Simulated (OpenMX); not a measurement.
Crystal: MgSe.

```
CELL_PARAMETERS angstrom
0.00000 2.96893 2.96893
2.96893 0.00000 2.96893
2.96893 2.96893 0.00000
ATOMIC_POSITIONS crystal
Se 0.75000 0.75000 0.75000
Mg 0.00000 0.00000 0.00000
```

The cell comes from a database or a generator and needn't be the stable form of this composition.

| Item | Value |
| --- | --- |
| Program | OpenMX 3.8.5 |
| Task | single point |
| Functional | PBE |
| Potentials or basis | OpenMX 2013 PBE set, Se7.0-s3p2d2, Mg7.0-s3p2d1, grid cutoff 500 Ry |
| k mesh | 9 × 9 × 9 |
| Occupations | fermi-dirac, width 0.05 eV |
| Spin | no spin polarisation |

On this cell: pressure 2.2 GPa; largest force zero by symmetry; band gap on the k mesh 2.90 eV, direct.

The same run follows on a disturbed copy (atoms moved at random, drawn with an rms of 0.05 Å):

```
Se Mg
1.0
     0.00000    2.96893    2.96893
     2.96893    0.00000    2.96893
     2.96893    2.96893    0.00000
Se Mg
1 1
Direct
  0.74436 0.75134 0.75082
  0.99579 0.00543 0.00750
```

Question: What does the disturbed cell give?

Answer: The energy moves by +2.4 meV/atom; pressure 2.3 GPa; largest force 0.205 eV/Å; band gap on the k mesh 2.83 eV, direct.

Forces in eV/Å, atoms in the order of the input:
```
Se   0.155  0.113  0.069
Mg  -0.148 -0.122 -0.072
```

Caveats: the basis of atomic orbitals isn't converged, which shifts pressures, moduli and gaps.

Two timed runs behind this (PBE single point; inputs of 2 atoms) took 1.7 min of wall time each, on one thread of Arm Neoverse N1. Launch command: `openmx MgSe.dat -nt 1 > MgSe.std`. The hosts were shared, so the times are rough.
